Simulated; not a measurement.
Set up this calculation, as the native input.

```
Task                                : band structure
Functional                          : PBEsol
Potentials or basis                 : built-in PAW
Cutoff                              : 420 eV (not typed: the program's choice for these potentials)
k mesh                              : 7 × 7 × 7
Occupations                         : fermi-dirac, width 0.05 eV
Spin                                : no spin polarisation
Path                                : [["G", "L", "B1"], ["B", "Z", "G", "X"], ["Q", "F", "P1", "Z"], ["L", "P"]]
Points for each segment of the path : 14
```

In2SbAs:

```
Sb In As
1.0
     2.26983    1.31049    7.40137
    -2.26983    1.31049    7.40137
     0.00000   -2.62098    7.40137
Sb In As
1 2 1
Direct
  0.62469 0.62469 0.62469
  0.49513 0.49513 0.49513
  0.00491 0.00491 0.00491
  0.12526 0.12526 0.12526
```

The cell comes from a database or a generator and needn't be the stable form of this composition.

The input as run:

input.yaml

```yaml
crystal:
  lattice:
    - [2.2698330372, 1.3104887151, 7.4013705548]
    - [-2.2698330372, 1.3104887151, 7.4013705548]
    - [0.0, -2.6209774301, 7.4013705548]
  atoms:
    - { symbol: Sb, position: [0.624691, 0.624691, 0.624691] }
    - { symbol: In, position: [0.495133, 0.495133, 0.495133] }
    - { symbol: In, position: [0.004911, 0.004911, 0.004911] }
    - { symbol: As, position: [0.125265, 0.125265, 0.125265] }
hamiltonian:
  xc: pbesol
  pseudopotentials: { kind: paw }
kpoints:
  mp_grid: { grid: [7, 7, 7] }
  band_path:
    path:
      - [[0.0, 0.0, 0.0], [0.5, 0.0, 0.0], [0.5, 0.1875668943, -0.1875668943]]
      - [[0.8124331057, 0.5, 0.1875668943], [0.5, 0.5, 0.5], [0.0, 0.0, 0.0], [0.3437834471, 0.0, -0.3437834471]]
      - [[0.6562165529, 0.3437834471, 0.0], [0.5, 0.5, 0.0], [0.6562165529, 0.6562165529, 0.1875668943], [0.5, 0.5, 0.5]]
      - [[0.5, 0.0, 0.0], [0.8124331057, 0.3437834471, 0.3437834471]]
    npoints: 14
scf:
  occupations: { method: fermi_dirac, width: 0.05 }
  n_extra_bands: 10
output:
  forces: true
  stress: true
  eigenvalues: true
  fatbands: true
```

Potentials or basis: built-in PAW.

Run with:

```bash
$ dft run input.yaml --threads 2 --pin off --max-ram 5632MiB --backend cpu --events-out ev --progress --plain --runs-dir out
```

Results of the run:

```json
{
 "Pressure": "-2.2 GPa",
 "Largest force": "0.027 eV/Å",
 "Band gap on the k mesh": "none (metal or under the smearing width)"
}
```

Caveat: spin-orbit coupling is left out, which moves the levels of the heavy elements; the PAW data sets come from PBE, with cores solved anew for the run's functional, which leaves a small shift of forces and pressure.

Wall time 39 s on 2 threads of Arm Neoverse V2, with other jobs on the host, peak memory 0.6 GiB.
